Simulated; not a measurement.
**Computed properties of LaC3O6H3 (R3m)**

All numbers come from an electronic-structure code. The values are computed, non-magnetic, and not measurements.

The cell is LaC3O6H3 (R3m) from a database structure; cell and atoms were relaxed with r2SCAN. It is trigonal, R3m (No. 160); a = 10.728 Å, c = 4.171 Å in the conventional setting, 10.66 Å³ an atom. Around La lie 9 O at 2.51–2.63 Å; around H lie 1 C at 1.10 Å; around C lie 1 H at 1.10 Å and 2 O at 1.25–1.27 Å; around O lie 1 C at 1.25 Å and 1 La at 2.51 Å; around O lie 1 C at 1.27 Å and 2 La at 2.61–2.63 Å.

```cif
data_structure
_symmetry_space_group_name_H-M 'R3m:H'
_symmetry_Int_Tables_number 160
_cell_length_a 10.7276
_cell_length_b 10.7276
_cell_length_c 4.1713
_cell_angle_alpha 90.000
_cell_angle_beta 90.000
_cell_angle_gamma 120.000
_cell_volume 415.73
loop_
_atom_site_label
_atom_site_type_symbol
_atom_site_symmetry_multiplicity
_atom_site_Wyckoff_symbol
_atom_site_fract_x
_atom_site_fract_y
_atom_site_fract_z
_atom_site_occupancy
La1 La 3 a 0.00000 0.00000 0.00339 1
H1 H 9 b 0.65650 0.82825 0.21333 1
C1 C 9 b 0.69432 0.84716 0.46308 1
O1 O 9 b 0.60329 0.80164 0.68404 1
O2 O 9 b 0.82926 0.91463 0.50642 1
```

Relaxed lattice by functional, symmetry kept:

| functional | k mesh | a (Å) | c (Å) | volume (Å³/atom) |
| --- | --- | --- | --- | --- |
| PBE | 6×6×6 | 10.847 | 4.201 | 10.98 |
| r2SCAN | 6×6×6 | 10.728 | 4.171 | 10.66 |

Band edges at fixed r2SCAN geometry:

| level | k mesh | gap (eV) | kind | edges | least direct gap (eV) |
| --- | --- | --- | --- | --- | --- |
| PBE+SOC | 6×6×6 | 4.18 | indirect | P₂–Γ (0.17) → T | 4.23 |
| r2SCAN | 6×6×6 | 4.75 | indirect | (0.130, 0.188, 0.188) → T | 4.79 |
| HSE06 | 4×4×4 | 6.12 | indirect | (0.130, 0.188, 0.188) → T | 6.16 |
| PBE0 | 4×4×4 | 6.89 | indirect | (0.130, 0.188, 0.188) → T | 6.94 |

Wave cutoffs: 420 eV, 500 eV (r2SCAN).
Points off the special ones are mesh points or PBE's searched band edges, reused at the other levels. PBE's own run along the path (4.21 eV) came before the search for the edges and missed one, so it isn't listed.

With HSE06 the valence top lies at k = (0.130, 0.188, 0.188) and the conduction bottom at T, 6.12 eV higher; the smallest vertical gap, at T, is 6.16 eV.

Direct and least gap lie within 0.04 eV at some levels, so the kind of gap isn't settled.

r2SCAN (ground state on 6×6×6): The electronic dielectric tensor ε∞ is 2.93 along x and y, 2.87 along z. Born charges, averaged over directions: La +4.35, H +0.09, C +1.60, O -1.63 to -1.51 e. The program notes that the ground state's band table doesn't vouch for all the bands that the response reads.

Only the levels marked +SOC include spin-orbit coupling.

Coordinates of k points refer to the reciprocal vectors of the primitive cell of the runs.

The meshes of the hybrids are coarse, so their gaps aren't converged to the digits shown.

Time and hardware: 8 timed runs behind this (inputs of 13 atoms) took 3.9 to 48 s of wall time each (median 18 s), on one NVIDIA H100 GPU, with 2 threads of AMD EPYC 7R13 (Zen 3). Of these: r2SCAN single point, 3.9 s; PBE band structure, 4 s; r2SCAN relaxation, 15 s; PBE relaxation, 20 s; PBE0 single point, 41 s; HSE06 single point, 48 s. The times give a sense of scale, and aren't a controlled comparison. The hosts were shared, and the program was a development build.
